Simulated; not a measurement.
# PtSe2 (P-3m1): a single-point run

The task is a single-point run on PtSe2 (P-3m1). The structure is shown as the input types it.

The COD entry's cell or inner coordinates are ideal or old and differ from later refinements, so a difference from it is no clean test against experiment.

Program: an electronic-structure code. Level of theory: DFT PBE, spin-orbit coupling, plane waves, PAW. These are calculated values, not measurements.

2 further runs of the same task are left out: 2 that didn't finish. Runs told in other sessions of the task aren't counted.

**What is known from experiment.**

Angle-resolved photoemission on a single crystal, cleaved in situ and held at 20 K, shows a type-II Dirac point on the Γ–A line. It lies 1.48 eV below the Fermi level at kz = 0.37 c*, where c* = 2π/c, and the cone is strongly tilted along the out-of-plane direction [1].

X-ray photoelectron spectroscopy places the main Pt 4f component, assigned to PtSe₂, at about 72.3 eV in films made by selenising platinum layers 0.5 nm [4] and 5 nm [2] thick. Both spectra also contain smaller contributions from oxides and unreacted metal [2, 4]. A film grown by metal-organic chemical vapour deposition gives 73.3 eV, with C 1s as the charge reference [5]. The two positions differ by 1.0 eV, so the absolute binding energy is less certain than either figure suggests.

Raman spectroscopy at room temperature gives the in-plane Eg mode at about 175 cm⁻¹ and the out-of-plane A1g mode at 205 cm⁻¹ in a bulk crystal [1]. Selenised films give about 176 and 210 cm⁻¹, the Eg mode rising slightly as the film becomes thinner [2]. Rounded positions near 200 and 300 cm⁻¹, given for Eg and A1g in bulk and atomically thin samples [3], conflict with these measurements and should not be used for comparison. Anharmonicity and thermal expansion should put the room-temperature frequencies slightly below those of a static harmonic calculation.

A weaker feature near 230 cm⁻¹ in selenised films is attributed to a longitudinal optical mode by analogy with related layered compounds [2]. In the film from 0.5 nm of platinum it resolves into peaks near 230 and 237 cm⁻¹, assigned jointly to the A2u and Eu longitudinal modes [4].

Low-frequency Raman and coherent phonon spectroscopy follow the layer-breathing modes of films grown by molecular beam epitaxy on ZnO(0001). Through a linear chain model, these yield C33 = 31.8 ± 0.95 GPa and, extrapolated to the bulk, a cross-plane longitudinal sound velocity of 1873 ± 42 m/s [6].

Sources

[1] "Experimental evidence of type-II Dirac fermions in PtSe2" (2017, arXiv:1703.04242)
[2] "High-performance hybrid electronic devices from layered PtSe2 films grown at low temperature" (2016, arXiv:1606.08673)
[3] "Atomically thin noble metal dichalcogenide: a broadband mid-infrared semiconductor" (2018, doi:10.1038/s41467-018-03935-0)
[4] "Raman Characterization of Platinum Diselenide Thin Films" (2015, arXiv:1512.09317)
[5] "Metal-Organic Chemical Vapor Deposition of PtSe2" (2023, arXiv:2301.13709)
[6] "Phonon dynamics and thermal conductivity of PtSe2 thin films: Impact of crystallinity and film thickness on heat dissipation" (2021, arXiv:2111.13395)

This is context; the session makes no direct comparison.

### Step 1. The starting structure

Symmetry: P-3m1, No. 164, trigonal system. The conventional cell has a = 3.749 Å, b = 3.749 Å, c = 6.529 Å, α = 90.00°, β = 90.00°, γ = 120.00°. Pt (site symmetry -3m) is surrounded by 6 Se at 2.53 Å. Se (site symmetry 3m) is surrounded by 3 Pt at 2.53 Å.

As a file:

```xyz
3
Lattice="3.7492 0.0000 0.0000 -1.8746 3.2469 0.0000 0.0000 0.0000 6.5290" Properties=species:S:1:pos:R:3 pbc="T T T"
Pt    0.0000    0.0000    0.0000
Se    0.0000    2.1646    1.3100
Se    1.8746    1.0823    5.2191
```

### Step 2. Input and run

input.yaml

```yaml
crystal:
  lattice:
    - [3.749235205593, 0.0, 0.0]
    - [-1.874617602796, 3.246932932806, 0.0]
    - [0.0, 0.0, 6.5290296326]
  atoms:
    - { symbol: Pt, position: [0.0, 0.0, 0.0] }
    - { symbol: Se, position: [0.3333333333333, 0.6666666666667, 0.2006362891] }
    - { symbol: Se, position: [0.6666666666667, 0.3333333333333, 0.7993637109] }
basis:
  ecutwfc: 420
  ecutrho_ratio: 4
kpoints:
  mp_grid: { grid: [0, 8, 4] }
hamiltonian:
  xc: pbe
scf:
  occupations: { method: gaussian, width: 0.05 }
  max_iter: 50
output:
  forces: true
  stress: true
magnetization:
  noncollinear: true
  spin_orbit: true
```

Started as:

```sh
$ dft run input.yaml --threads 4 --pin off --max-ram 7168MiB --backend cpu --events-out ev --progress --plain --runs-dir out
```

**Question.** How will this run end, and is anything wrong with its input?

The run ended at the input check. Its message: «invalid value for `kpoints.mp_grid.grid`: each dimension must be in 1..=255»

Look at the input: kpoints.mp_grid.grid is [0, 8, 4]. No mesh follows from the k-point block as it stands.

Remedy: set kpoints.mp_grid.grid to [8, 8, 4].
